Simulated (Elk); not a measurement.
**Doping ScB2 through the nuclear charge of Sc**

Fractional nuclear charges stand for the mean of neighbouring elements (the virtual-crystal approximation); no such atom exists.

The cell is held:

```
cell (Å)
  3.1500 0.0000 0.0000
  -1.5750 2.7280 0.0000
  0.0000 0.0000 3.5200
atom  nuclear charge  fractional position
  1  21.00  0.0000 0.0000 0.0000
  2  5.00  0.3333 0.6667 0.5000
  3  5.00  0.6667 0.3333 0.5000
```

The cell is entry 1510831 of the Crystallography Open Database, unrelaxed.

All numbers are PBE results (scalar-relativistic) from Elk 11.2.3 (with local patches), with a Γ-centred 11×11×9 k mesh, Fermi–Dirac smearing of 0.054 eV, R·Kmax = 7.5, lmax = 8, sphere radii Sc 2.17, B 1.63 bohr, no spin polarisation. Methods: all-electron APW+lo with Dirac cores.

Elk's basis wasn't converged run by run.

Atom 1 changes charge, and the electrons follow. A fractional atom takes the basis of the next heavier element. The B 1s level counts as depth below the Fermi level (valence top where gapped). N(EF) comes from the interpolated density of states, gaps from the mesh and a band path.

| charges | gap (eV) | N(EF), interpolated DOS (states/eV/atom) | sphere electrons − Z, atom 1 | interstitial electrons | B 1s (eV) |
| --- | --- | --- | --- | --- | --- |
| 20.50 (Ca–Sc) | 0.00 | 0.24 | -2.029 | 4.768 | ? |
| 20.95 (Ca–Sc) | 0.00 | 0.30 | -2.129 | 4.900 | 172.29 |
| 21.20 (Sc–Ti) | 0.00 | 0.33 | -2.162 | 4.953 | 172.45 |
| 21.40 (Sc–Ti) | 0.00 | 0.32 | -2.179 | 4.987 | 172.57 |
| host + 0.40 e on a uniform background | 0.00 | 0.29 | -2.025 | 5.121 | 172.74 |

Problem. Give the missing entry: row "20.50 (Ca–Sc)", column "B 1s (eV)".

Solution. 171.90.

Problem. One more run of the series gave gap (eV) = 0.00, N(EF), interpolated DOS (states/eV/atom) = 0.31, sphere electrons − Z, atom 1 = -2.137, interstitial electrons = 4.912, B 1s (eV) = 172.33. Which charges did it have?

Solution. 21.00 (Sc). Other candidates weren't computed, and some may come near.

Problem. Test the rigid-band picture on the row 20.95 (Ca–Sc).

Solution. It removes 0.05 electrons a cell. With a mean N(EF) of 0.93 states/eV a cell, rigid bands would move the Fermi level by -0.05 eV. The B 1s level deepens by -0.04 eV. The two needn't agree, since the added charge also shifts the potential at the watched atom.

Timing: 6 timed runs behind this (inputs of 3 atoms) took 44 to 47 s of wall time each (median 46 s), on one thread of Arm Neoverse V1. Launch command: `OMP_NUM_THREADS=1 elk`. The machines were shared, so the times are rough.
